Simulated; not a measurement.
Runs of the program on CaIrO3. Symmetry: Cmcm, No. 63, orthorhombic system. The conventional cell has a = 3.147 Å, b = 9.869 Å, c = 7.302 Å, α = 90.00°, β = 90.00°, γ = 90.00°. Around Ir (site symmetry 2/m) lie 6 O at 1.97 to 2.05 Å. Ca (site symmetry m2m) is surrounded by 8 O at 2.33 to 2.51 Å. O (site symmetry m) is surrounded by 2 Ir at 2.05 Å. O (site symmetry m2m) has 2 Ir at 1.97 Å as nearest neighbours.

```csv
task,level,cell,points for each segment of the path,gap on the mesh (eV),pressure (GPa),largest force (eV/Å)
relaxation of the atoms,PBE,atoms relaxed,-,none,4.0,0.01
band structure,LDA,as given,10,none,-10.0,0.55
band structure,PBEsol,as given,10,none,-4.0,(a)
band structure,PBE,as given,10,none,3.8,(b)
```

Alike in all rows: potentials or basis built-in PAW; no spin polarisation; k mesh 7 × 7 × 3; cutoff (eV) 420; smearing fermi-dirac 0.05 eV.

Q: Fill in the values left out.

A: (a) 0.38; (b) 0.11.

Caveats: spin-orbit coupling is left out, which moves the levels of the heavy elements (some runs); the PAW data sets come from PBE, with cores solved anew for the run's functional, which leaves a small shift of forces and pressure (some runs); the thresholds are loose for stress (some runs).

A k mesh can miss the band edges, and the runs leave out spin-orbit coupling on Ir.

A gap of «none» marks a metal or a gap under the smearing width.

Wall-clock times with 10 atoms in the input: PBE band structure, 11 s; LDA band structure, 11 s; PBEsol band structure, 12 s; PBE relaxation, 12 s. They ran on 4 threads of Arm Neoverse V2. Launch command: `dft run input.yaml --threads 4 --pin off --max-ram 11264MiB --backend cpu --events-out ev --progress --plain --runs-dir out`. Each time covers all that its run computed. The hosts were shared, so the times are rough. The program was a development build.
